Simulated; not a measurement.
**Nb$_{2}$C under pressure: fit and missing row**

Nb$_{2}$C, P-3m1, a = 3.110 Å, c = 4.947 Å. The structure is a Materials Project entry; whether it is the stable form wasn't checked. The program: PBEsol, PAW, 420 eV, Γ-centred 15×15×8 mesh on 3 atoms, Gaussian smearing 0.10 eV; no spin polarisation. Cell and atoms are relaxed at each pressure, and no other structure is tried, so the rows at high pressure may lie past a change of phase.

```
V (Å³/atom) P (GPa)
     10.813    89.99
     11.797    50.00
     12.629    25.04
     13.181    12.02
     13.585     4.01
     13.754     1.00
     13.812     0.01
          ?    -1.00
```

Q: Take V0 = 13.812 Å³/atom, count pressures from its P0 = 0.01 GPa, fit the third-order Birch–Murnaghan form to the other rows, and predict the missing volume.

A: With the Eulerian strain f = ½[(V0/V)^(2/3) − 1] and y = (P − P0)/[3f(1 + 2f)^(5/2)], the form is the line y = B0 + 1.5 B0 (B0′ − 4) f. Rows (f, y): 0.08863, 225.0; 0.05543, 231.1; 0.03076, 233.6; 0.01583, 233.9; 0.00555, 233.7; 0.00140, 234.1. Means f = 0.03293, y = 231.90; Σ(Δf)² = 0.005650, ΣΔfΔy = -0.5589; the slope is their ratio. y = 235.2 − 98.92 f GPa, so B0 = 235.2 GPa and B0′ = 4 + 2 × (-98.92)/(3 × 235.2) = 3.72. P = -1.00 GPa is met at f = -0.00144 (y = 235.34), so V = V0 (1 + 2f)^(−3/2) = 13.872 Å³/atom. The run gave 13.873 Å³/atom, so the fit is 0.001 Å³/atom too low, within the rms miss on the fitted rows (0.006 Å³/atom).

The mesh isn't the same in all rows (15×15×8, 18×18×10).

Timing: 8 of the runs behind this (inputs of 3 atoms) needed 74 s to 2.4 min of wall time each (median 79 s), on one thread (processor not recorded). Of these: PBEsol cell relaxation, 79 s. Launch command: `dft run input.yaml --threads 1 --pin off --max-ram 1331MiB --backend cpu --events-out ev --progress --plain --runs-dir out`. The program was a development build.
